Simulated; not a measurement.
Suppose Hf2S takes space group P6/mmm (No. 191), with Hf on 2e; S on 1b.

Computed with DFT PBE, scalar-relativistic, plane waves, PAW. Cutoff 420 eV, Γ-centred mesh, Gaussian smearing, no spin polarisation.

Energies over the elements count from the elements' standard structures at the same level, with no fitted energy shifts.

Problem. Predict the relaxed structure.

Solution.

Space group P6/mmm (No. 191). a = 3.202 Å, b = 3.202 Å, c = 7.790 Å, α = 90.00°, β = 90.00°, γ = 120.00°
| atom | site | symmetry | x | y | z |
| --- | --- | --- | --- | --- | --- |
| Hf | 2e | 6mm | 0.0000 | 0.0000 | 0.8010 |
| S | 1b | 6/mmm | 0.0000 | 0.0000 | 0.5000 |

Hf is surrounded by 1 S at 2.35 Å and 7 Hf at 3.10–3.20 Å; S is surrounded by 2 Hf at 2.35 Å. Another local minimum with the same sites may exist.

Problem. Where does its energy lie, and is it a metal?

Solution. The formation energy is +0.12 eV/atom. The gap on the 18×18×6 mesh of the 3-atom cell is 0 eV (a metal). A positive value: parting into the elements would lower its energy.

The last run used Gaussian smearing of 0.10 eV. Spin–orbit coupling, which can matter for Hf, is left out. The reference form of S is held partly by dispersion forces, which this level lacks. Symmetry constrained the relaxation, so the result can be a saddle point. Another cell of Hf2S relaxed alike, in P6_3/mmc (a Materials Project cell), lies 1.14 eV/atom lower, so this cell isn't the stable form at this level.

Wall time of the runs, where recorded: PBE single point (3 atoms), 2.5 s; PBE cell relaxation (3 runs, 3 to 6 atoms), 15 s to 3.2 min each. They ran on one thread of Intel Xeon Platinum 8259CL (Skylake/Cascade Lake). Launch command: `dft run input.yaml --threads 1 --pin off --max-ram 2560MiB --backend cpu --events-out ev --progress --plain --runs-dir out`. This isn't a like-for-like benchmark. The hosts were shared, so the times are rough. The program was a development build.
